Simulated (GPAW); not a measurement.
# Ag (Fm-3m) in GPAW: notebook

The runs below take Ag through single point, relaxation of cell and atoms, with PBE, rSCAN+U, r2SCAN.

Everything below comes from runs of GPAW 26.7.0. Logs are shortened: lines on timing, memory, paths and dates and some standing lists are left out, and cuts for length are marked. The log counts tension as positive stress, the text compression.

## (1) The crystal as given

The structure is cubic, space group Fm-3m (No. 225). The conventional cell has a = 4.085 Å, b = 4.085 Å, c = 4.085 Å, α = 90.00°, β = 90.00°, γ = 90.00°. Ag (site symmetry m-3m) is surrounded by 12 Ag at 2.89 Å.

## (2) Single point, PBE

Contents of run.py:

```python
from ase.dft.bandgap import bandgap
from ase.io import write
from ase.spacegroup import crystal
from ase.units import GPa
from gpaw import GPAW, PW

# Ag 4a
atoms = crystal(['Ag'],
                basis=[[0.0, 0.0, 0.0]],
                spacegroup=225, setting=1,  # Fm-3m
                cellpar=[4.0855, 4.0855, 4.0855, 90.0, 90.0, 90.0],
                primitive_cell=True)

calc = GPAW(mode=PW(500),
            xc='PBE',
            kpts={'size': (9, 9, 9), 'gamma': True},
            occupations={'name': 'fermi-dirac', 'width': 0.01},
            setups={'Ag': '11'},
            nbands=-10,
            convergence={'density': 1e-05, 'energy': 1e-05},
            maxiter=150,
            txt='gpaw.txt')
atoms.calc = calc
energy = atoms.get_potential_energy()
forces = atoms.get_forces()
stress = atoms.get_stress()
calc.write('gs.gpw')
write('result.traj', atoms)
print(f'Energy: {energy:.6f} eV')
print('Forces (eV/A):')
print(forces.round(4))
print('Stress (GPa):', (stress / GPa).round(3))
print('Fermi level:', round(calc.get_fermi_level(), 4), 'eV')
print(f'Gap: {bandgap(calc)[0]:.4f} eV, direct: {bandgap(calc, direct=True)[0]:.4f} eV')
```

Potentials or basis: GPAW PAW data sets (gpaw-data 1.2.1), other valence, pw.

Launch:

```sh
$ OMP_NUM_THREADS=1 python run.py
```

gpaw.txt:

```text
__  _  _
 | _ |_)|_||  |
 |__||  | ||/\| - 26.7.0

Input parameters:
  mode=PW(ecut=500.0),
  convergence={'density': 1e-05, 'energy': 1e-05},
  kpts=MonkhorstPack(size=(9, 9, 9), gamma=True),
  maxiter=150,
  nbands=-10,
  occupations=Occupations(name='fermi-dirac', width=0.01),
  setups={'Ag': '11'},
  xc=XC(name='PBE')

Diagonalizing LCAO Hamiltonian
Converting LCAO to pw mode

       Ag

Atoms  # Å, Bohr magnetons
|   | symbol |        x |        y |        z |    initial magnetic moments |
|---|--------|----------|----------|----------|-----------------------------|
| 0 |     Ag | 0.000000 | 0.000000 | 0.000000 | ( 0.0000,  0.0000,  0.0000) |

Unit cell  # Å
| periodic |        x |        y |        z |  lengths |    angles |
|----------|----------|----------|----------|----------|-----------|
|      yes | 0.000000 | 2.042750 | 2.042750 | 2.888885 | 60.000000 |
|      yes | 2.042750 | 0.000000 | 2.042750 | 2.888885 | 60.000000 |
|      yes | 2.042750 | 2.042750 | 0.000000 | 2.888885 | 60.000000 |

Number of symmetries: 48
Symmetry operations  # r_c * U_cc + t_c -> r_c
|    | kind |            matrix            |
|----|------|------------------------------|
|  0 |  σ   |  1, 0, 0,  1, 0,-1,  1,-1, 0 |
|  1 |  C2  |  1, 0, 0,  1,-1, 0,  1, 0,-1 |
|  2 |  E   |  1, 0, 0,  0, 1, 0,  0, 0, 1 |
|  3 |  σ   |  1, 0, 0,  0, 0, 1,  0, 1, 0 |
|  4 |  C4  |  1, 0,-1,  1, 0, 0,  1,-1, 0 |
|  5 |  S6  |  1, 0,-1,  1,-1, 0,  1, 0, 0 |
|  6 |  σ   |  1, 0,-1,  0, 1,-1,  0, 0,-1 |
|  7 |  C3  |  1, 0,-1,  0, 0,-1,  0, 1,-1 |
|  8 |  S6  |  1,-1, 0,  1, 0, 0,  1, 0,-1 |
|  9 |  C4  |  1,-1, 0,  1, 0,-1,  1, 0, 0 |
| 10 |  C3  |  1,-1, 0,  0,-1, 1,  0,-1, 0 |
| 11 |  σ   |  1,-1, 0,  0,-1, 0,  0,-1, 1 |
| 12 |  σ   |  0, 1, 0,  1, 0, 0,  0, 0, 1 |
| 13 |  C4  |  0, 1, 0,  0, 1,-1, -1, 1, 0 |
| 14 |  C3  |  0, 1, 0,  0, 0, 1,  1, 0, 0 |
| 15 |  S6  |  0, 1, 0, -1, 1, 0,  0, 1,-1 |
| 16 |  C2  |  0, 1,-1,  1, 0,-1,  0, 0,-1 |
| 17 |  σ   |  0, 1,-1,  0, 1, 0, -1, 1, 0 |
| 18 |  S4  |  0, 1,-1,  0, 0,-1,  1, 0,-1 |
| 19 |  C4  |  0, 1,-1, -1, 1, 0,  0, 1, 0 |
| 20 |  C3  |  0, 0, 1,  1, 0, 0,  0, 1, 0 |
| 21 |  σ   |  0, 0, 1,  0, 1, 0,  1, 0, 0 |
| 22 |  S6  |  0, 0, 1,  0,-1, 1, -1, 0, 1 |
| 23 |  C4  |  0, 0, 1, -1, 0, 1,  0,-1, 1 |
| 24 |  S4  |  0, 0,-1,  1, 0,-1,  0, 1,-1 |
| 25 |  C3  |  0, 0,-1,  0, 1,-1,  1, 0,-1 |
| 26 |  C2  |  0, 0,-1,  0,-1, 0, -1, 0, 0 |
| 27 |  S6  |  0, 0,-1, -1, 0, 0,  0,-1, 0 |
| 28 |  S4  |  0,-1, 1,  1,-1, 0,  0,-1, 0 |
| 29 |  C4  |  0,-1, 1,  0, 0, 1, -1, 0, 1 |
| 30 |  C2  |  0,-1, 1,  0,-1, 0,  1,-1, 0 |
| 31 |  σ   |  0,-1, 1, -1, 0, 1,  0, 0, 1 |
| 32 |  C3  |  0,-1, 0,  1,-1, 0,  0,-1, 1 |
| 33 |  S6  |  0,-1, 0,  0, 0,-1, -1, 0, 0 |
| 34 |  S4  |  0,-1, 0,  0,-1, 1,  1,-1, 0 |
| 35 |  C2  |  0,-1, 0, -1, 0, 0,  0, 0,-1 |
| 36 |  C2  | -1, 1, 0,  0, 1, 0,  0, 1,-1 |
| 37 |  S6  | -1, 1, 0,  0, 1,-1,  0, 1, 0 |
| 38 |  S4  | -1, 1, 0, -1, 0, 1, -1, 0, 0 |
| 39 |  C3  | -1, 1, 0, -1, 0, 0, -1, 0, 1 |
| 40 |  S6  | -1, 0, 1,  0, 0, 1,  0,-1, 1 |
| 41 |  C2  | -1, 0, 1,  0,-1, 1,  0, 0, 1 |
| 42 |  C3  | -1, 0, 1, -1, 1, 0, -1, 0, 0 |
| 43 |  S4  | -1, 0, 1, -1, 0, 0, -1, 1, 0 |
| 44 |  C2  | -1, 0, 0,  0, 0,-1,  0,-1, 0 |
| 45 |  i   | -1, 0, 0,  0,-1, 0,  0, 0,-1 |
| 46 |  σ   | -1, 0, 0, -1, 1, 0, -1, 0, 1 |
| 47 |  C2  | -1, 0, 0, -1, 0, 1, -1, 1, 0 |

BZ-sampling:
  Number of BZ points: 729
  Number of IBZ points: 35

  Monkhorst-Pack size: [9, 9, 9]
  Monkhorst-Pack shift: [0, 0, 0]

K-points  # in reciprocal-cell coordinates
|     |                                coordinates |     weight |
|-----|--------------------------------------------|------------|
|   0 | (  0.00000000,   0.00000000,   0.00000000) | 0.00137174 |
|   1 | (  0.11111111,   0.11111111,   0.00000000) | 0.00823045 |
|   2 | (  0.11111111,   0.11111111,   0.11111111) | 0.01097394 |
|   3 | (  0.22222222,   0.11111111,   0.11111111) | 0.01646091 |
|   4 | (  0.22222222,   0.22222222,   0.00000000) | 0.00823045 |
|   5 | (  0.22222222,   0.22222222,   0.11111111) | 0.03292181 |
|   6 | (  0.22222222,   0.22222222,   0.22222222) | 0.01097394 |
|   7 | (  0.33333333,   0.22222222,   0.11111111) | 0.03292181 |
|   8 | (  0.33333333,   0.22222222,   0.22222222) | 0.03292181 |
|   9 | (  0.33333333,   0.33333333,  -0.33333333) | 0.01646091 |
| ... |                                            |            |
|  34 | (  0.44444444,   0.44444444,   0.44444444) | 0.01097394 |

Plane wave coefficients: 448
Cutoff: 500.0 eV

Spin-components: 1 (collinear spins)
Bands:           15
Projectors:      6
Spin-degeneracy: 2
Datatype:        complex128

Density:
  Valence electrons: 11.0
  Components: 1
  Grid points: [15 15 15]
  Charge: 0.0  # |e|

Potential:
  Grid points: [15 15 15]

species:
  Ag:
    name:    Silver
    Z:       47.0
    valence: 11
    core:    36
    charge:  0.0  # [|e|]
    compensation charges:
      type: gauss
      rc: 0.41  # [Å]
      lmax: 2
    cutoffs:
      filter: 2.31  # [Å]
      core: 2.78  # [Å]
    projectors
    | kind |    occ | energy [eV] | rcut [Å] |
    |------|--------|-------------|----------|
    |   5s |  1.000 |      -4.401 |    1.296 |
    |   5p |  0.000 |      -0.738 |    1.296 |
    |   4d | 10.000 |      -7.446 |    1.296 |
    |    s |        |      22.811 |    1.296 |
    |    p |        |      26.473 |    1.296 |
    |    d |        |      19.766 |    1.296 |

    Using partial waves for Ag as LCAO basis

Reference energy: -144597.826358  # eV

eigensolver:
  PPCG
  Converge bands: occupied
  niter=2

density mixing:
  MSR1-Mixer
  Pratt-step length: 0.05
  Maximum mixing coefficient: 0.75
  Old densities: 10
  SVD Regularization: 0.005
  Good broyden scale: 1.0
  Trust region scale: 1.0
  Backstep threshold: 4.0
  History deletion threshold: 6.0
  Fourier metric: weight=20.0, sigma=0.015

occupation numbers:
  Fermi-Dirac:
    width: 0.0100  # eV

poisson solver:
  ecut: 4000.0  # eV

xc functional:
  name: PBE with 2 nearest neighbor stencil

convergence criteria:
- Maximum integral of absolute [dens]ity change: 1e-05 electrons / valence electron
- Maximum [total energy] change in last 3 cyles: 1e-05 eV / valence electron
- Maximum integral of absolute [eigenst]ate change: 4e-08 eV^2 / valence electron
maximum number of iterations: 150

SCF iterations
|iter     | |      energy | eigst |  dens |
|---------|-|-------------|-------|-------|
|iter:   1| |   -2.945198 | -0.54 |       |
|iter:   2| |   -2.878611 | -3.14 | -1.13 |
|iter:   3| |   -2.667340 | -2.37 | -1.19 |
|iter:   4| |   -2.664937 | -4.55 | -2.05 |
|iter:   5| |   -2.664269 | -4.46 | -2.34 |
|iter:   6| |   -2.664268 | -7.21 | -3.91 |
|iter:   7| |   -2.664267c| -7.60c| -4.09 |
|iter:   8| |   -2.664267c| -9.08c| -5.40c|

Converged in 8 steps
Energy contributions relative to reference atoms: (reference = -144597.826358)

Energy contributions:
  Kinetic:          -6.423669
  Coulomb:           5.389611
  Zero:              0.082750
  External:          0.000000
  Xc:               -1.712883
  Entropy:          -0.000154
  Spinorbit:         0.000000
  ----------------------------
  Free energy:      -2.664344
  Extrapolated:     -2.664267

dipole moment: (-11.277603, -11.277603, -11.277603)  # |e|*Ang

Fermi level: 7.964
Eigenvalues  # (at kpt = [0.000, 0.000, 0.000])
| band index |      eig [eV] | occ [0-2] |
|------------|---------------|-----------|
|          0 |        -0.239 |     2.000 |
|          1 |         2.743 |     2.000 |
|          2 |         2.743 |     2.000 |
|          3 |         2.743 |     2.000 |
|          4 |         3.771 |     2.000 |
|          5 |         3.771 |     2.000 |
|          6 |        24.620 |     0.000 |
|          7 |        27.915 |     0.000 |
|          8 |        27.915 |     0.000 |
|          9 |        27.915 |     0.000 |
|         10 |        32.071 |     0.000 |
|         11 |        32.880 |     0.000 |
|         12 |        32.880 |     0.000 |
|         13 |        32.880 |     0.000 |
|         14 |        37.796 |     0.000 |

No gap
No difference between direct/indirect transitions

Forces  # eV/Ang
|        x |       y |       z |
|----------|---------|---------|
| -0.00000 | 0.00000 | 0.00000 |  # Ag   0

Stress tensor  # eV/Ang^3
|         x |         y |         z |
|-----------|-----------|-----------|
| -0.032906 | -0.000000 |  0.000000 |
| -0.000000 | -0.032906 |  0.000000 |
|  0.000000 |  0.000000 | -0.032906 |

# Writing to gs.gpw (mode='')
```

It took 4.2 s on 1 thread of Arm Neoverse V2, shared host; peak memory 0.12 GiB.

What came out:

```
Free energy            : -2.6643 eV
Pressure               : 5.3 GPa
Band gap on the k mesh : none (metal or under the smearing width)
```

Levels at points of the mesh, in eV from the Fermi level:
| k point | band 3 | band 4 | band 5 | band 6 | band 7 | band 8 | band 9 | band 10 |
| --- | --- | --- | --- | --- | --- | --- | --- | --- |
| (0.00, 0.00, 0.00) | -5.22 | -5.22 | -4.19 | -4.19 | 16.66 | 19.95 | 19.95 | 19.95 |

Caveat: the cutoff is short for stress and forces, so pressures can be off by a GPa or more.

## (3) Relaxation of cell and atoms, rSCAN+U (volume scaled by 1.08)

Contents of run.py:

```python
import spglib
from ase import Atoms
from ase.filters import FrechetCellFilter
from ase.io import read, write
from ase.optimize import LBFGS
from gpaw import GPAW, PW

atoms = read('Ag.cif')
cell, positions, numbers = spglib.find_primitive(
    (atoms.cell[:], atoms.get_scaled_positions(), atoms.numbers), symprec=1e-4)
atoms = Atoms(numbers, cell=cell, scaled_positions=positions, pbc=True)

calc = GPAW(mode=PW(600),
            xc='MGGA_X_RSCAN+MGGA_C_RSCAN',
            kpts={'size': (9, 9, 9), 'gamma': True},
            occupations={'name': 'fermi-dirac', 'width': 0.05},
            setups={'Ag': ':d,8.0'},
            nbands=18,
            convergence={'density': 1e-05, 'energy': 1e-05},
            maxiter=150,
            txt='gpaw.txt')
atoms.calc = calc
opt = LBFGS(FrechetCellFilter(atoms), trajectory='relax.traj', logfile='-')
done = opt.run(fmax=0.02, steps=40)
calc.write('gs.gpw')
write('result.traj', atoms)
print('Converged:', done)
print('Cell:', atoms.cell.cellpar().round(4))
print('Volume:', round(atoms.get_volume(), 4))
print(atoms.get_scaled_positions().round(5))
```

Contents of Ag.cif:

```cif
data_Ag
_cell_length_a 4.19166404
_cell_length_b 4.19166404
_cell_length_c 4.19166404
_cell_angle_alpha 90.00000000
_cell_angle_beta 90.00000000
_cell_angle_gamma 90.00000000
_space_group_name_H-M_alt 'Fm-3m'
_space_group_name_Hall '-F 4 2 3'
_space_group_IT_number 225
loop_
_space_group_symop_operation_xyz
'x,y,z'
'-x,-y,-z'
'-y,x,z'
'y,-x,-z'
'-x,-y,z'
'x,y,-z'
'y,-x,z'
'-y,x,-z'
'x,-y,-z'
'-x,y,z'
'-y,-x,-z'
'y,x,z'
'-x,y,-z'
'x,-y,z'
'y,x,-z'
'-y,-x,z'
'z,x,y'
'-z,-x,-y'
'z,-y,x'
'-z,y,-x'
'z,-x,-y'
'-z,x,y'
'z,y,-x'
'-z,-y,x'
'-z,x,-y'
'z,-x,y'
'-z,-y,-x'
'z,y,x'
'-z,-x,y'
'z,x,-y'
'-z,y,x'
'z,-y,-x'
'y,z,x'
'-y,-z,-x'
'x,z,-y'
'-x,-z,y'
'-y,z,-x'
'y,-z,x'
'-x,z,y'
'x,-z,-y'
'-y,-z,x'
'y,z,-x'
'-x,-z,-y'
'x,z,y'
'y,-z,-x'
'-y,z,x'
'x,-z,y'
'-x,z,-y'
'x,y+1/2,z+1/2'
'-x,-y+1/2,-z+1/2'
'-y,x+1/2,z+1/2'
[... 62 lines left out ...]
'-z+1/2,-x,-y+1/2'
'z+1/2,-y,x+1/2'
'-z+1/2,y,-x+1/2'
'z+1/2,-x,-y+1/2'
'-z+1/2,x,y+1/2'
'z+1/2,y,-x+1/2'
'-z+1/2,-y,x+1/2'
'-z+1/2,x,-y+1/2'
'z+1/2,-x,y+1/2'
'-z+1/2,-y,-x+1/2'
'z+1/2,y,x+1/2'
'-z+1/2,-x,y+1/2'
'z+1/2,x,-y+1/2'
'-z+1/2,y,x+1/2'
'z+1/2,-y,-x+1/2'
'y+1/2,z,x+1/2'
'-y+1/2,-z,-x+1/2'
'x+1/2,z,-y+1/2'
'-x+1/2,-z,y+1/2'
'-y+1/2,z,-x+1/2'
'y+1/2,-z,x+1/2'
'-x+1/2,z,y+1/2'
'x+1/2,-z,-y+1/2'
'-y+1/2,-z,x+1/2'
'y+1/2,z,-x+1/2'
'-x+1/2,-z,-y+1/2'
'x+1/2,z,y+1/2'
'y+1/2,-z,-x+1/2'
'-y+1/2,z,x+1/2'
'x+1/2,-z,y+1/2'
'-x+1/2,z,-y+1/2'
'x+1/2,y+1/2,z'
'-x+1/2,-y+1/2,-z'
'-y+1/2,x+1/2,z'
'y+1/2,-x+1/2,-z'
'-x+1/2,-y+1/2,z'
'x+1/2,y+1/2,-z'
'y+1/2,-x+1/2,z'
'-y+1/2,x+1/2,-z'
'x+1/2,-y+1/2,-z'
'-x+1/2,y+1/2,z'
'-y+1/2,-x+1/2,-z'
'y+1/2,x+1/2,z'
'-x+1/2,y+1/2,-z'
'x+1/2,-y+1/2,z'
'y+1/2,x+1/2,-z'
'-y+1/2,-x+1/2,z'
'z+1/2,x+1/2,y'
'-z+1/2,-x+1/2,-y'
'z+1/2,-y+1/2,x'
'-z+1/2,y+1/2,-x'
'z+1/2,-x+1/2,-y'
'-z+1/2,x+1/2,y'
'z+1/2,y+1/2,-x'
'-z+1/2,-y+1/2,x'
'-z+1/2,x+1/2,-y'
'z+1/2,-x+1/2,y'
'-z+1/2,-y+1/2,-x'
'z+1/2,y+1/2,x'
'-z+1/2,-x+1/2,y'
'z+1/2,x+1/2,-y'
'-z+1/2,y+1/2,x'
'z+1/2,-y+1/2,-x'
'y+1/2,z+1/2,x'
'-y+1/2,-z+1/2,-x'
'x+1/2,z+1/2,-y'
'-x+1/2,-z+1/2,y'
'-y+1/2,z+1/2,-x'
'y+1/2,-z+1/2,x'
'-x+1/2,z+1/2,y'
'x+1/2,-z+1/2,-y'
'-y+1/2,-z+1/2,x'
'y+1/2,z+1/2,-x'
'-x+1/2,-z+1/2,-y'
'x+1/2,z+1/2,y'
'y+1/2,-z+1/2,-x'
'-y+1/2,z+1/2,x'
'x+1/2,-z+1/2,y'
'-x+1/2,z+1/2,-y'
loop_
_atom_site_label
_atom_site_type_symbol
_atom_site_symmetry_multiplicity
_atom_site_Wyckoff_symbol
_atom_site_fract_x
_atom_site_fract_y
_atom_site_fract_z
_atom_site_occupancy
Ag1 Ag 4 a 0.0000000000 0.0000000000 0.0000000000 1
```

Potentials or basis: GPAW PAW data sets (gpaw-data 1.2.1), pw.

Launch:

```sh
$ OMP_NUM_THREADS=1 python run.py
```

Wall time 94 s (1 thread of Arm Neoverse V2, shared host); peak memory 0.42 GiB.

Results (log left out):

```
Free energy                            : -33.4809 eV
Relaxed volume                         : 18.09 Å³/atom
Relaxed cell                           : a = 2.947 Å, b = 2.947 Å, c = 2.947 Å, α = 60.00°, β = 60.00°, γ = 60.00°
Space group after relaxing (to 0.05 Å) : Fm-3m (No. 225)
Energy gained by relaxing              : 1.1 meV/atom
Ionic steps                            : 3
Pressure after relaxing                : 0.0 GPa
Band gap on the k mesh                 : none (metal or under the smearing width)
```

Step by step:
| step | energy change (eV) | largest force (eV/Å) | pressure (GPa) | volume (Å³) |
| --- | --- | --- | --- | --- |
| 1 | 0.0000 | 0.0000 | -1.14 | 18.41 |
| 2 | -0.0006 | 0.0000 | -0.78 | 18.31 |
| 3 | -0.0011 | 0.0000 | 0.03 | 18.09 |

Final structure:
```
CELL_PARAMETERS angstrom
0.00000 2.08367 2.08367
2.08367 0.00000 2.08367
2.08367 2.08367 0.00000
ATOMIC_POSITIONS crystal
Ag 0.00000 0.00000 0.00000
```

Levels at points of the mesh, in eV from the Fermi level:
| k point | band 7 | band 8 | band 9 | band 10 | band 11 | band 12 |
| --- | --- | --- | --- | --- | --- | --- |
| (0.00, 0.00, 0.00) | -7.31 | -7.04 | -7.04 | 16.60 | 20.08 | 20.08 |

Caveat: the real-space grid changes only in steps as the cell moves; the PAW data sets were made with another functional, which shifts forces and pressure a little; U without spin polarisation on a metal has little footing; the U is typed as a test and isn't derived for this compound.

(Part 1 of 2 ends here.)
